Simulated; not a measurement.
The system is GaN.

```
CELL_PARAMETERS angstrom
3.18000 0.00000 0.00000
-1.59000 2.75396 0.00000
0.00000 0.00000 5.16600
ATOMIC_POSITIONS crystal
Ga 0.66667 0.33333 0.50000
Ga 0.33333 0.66667 0.00000
N 0.66667 0.33333 0.87500
N 0.33333 0.66667 0.37500
```

Base run:

* Program: an electronic-structure code
* Functional: LDA
* Potentials or basis: all-electron LAPW, scalar-relativistic
* Cutoff: 396 eV
* Density cutoff: 1582 eV
* Basis error allowed: 0.002 eV/atom
* k mesh: 10 × 10 × 5
* Occupations: fermi-dirac, width 0.05 eV
* Spin: no spin polarisation

Its results: band gap on the k mesh 1.98 eV, direct; pressure -4.3 GPa; largest force 0.126 eV/Å.

After a change of settings the same cell gave: band gap on the k mesh 1.92 eV, direct; pressure 1.0 GPa; largest force 0.133 eV/Å. Which change was it?
A. functional from LDA to r2SCAN
B. functional from LDA to PBE; basis error allowed from 0.002 eV/atom to 0.001 eV/atom
C. functional from LDA to PBEsol
D. functional from LDA to PBE

C.

PBEsol binds less tightly than LDA, so the same cell stands under more pressure.

Not every run made on this cell is shown here.

Timing: 5 timed runs behind this (inputs of 4 atoms) took 12 to 50 s of wall time each (median 12 s), on 2 threads of AMD EPYC 7R43 (Zen 3) or Intel Xeon 6975P-C (Granite Rapids). Among them: LDA band structure, 12 s; PBE single point, 50 s. Each time covers all that its run computed. The hosts were shared, and the program was a development build.
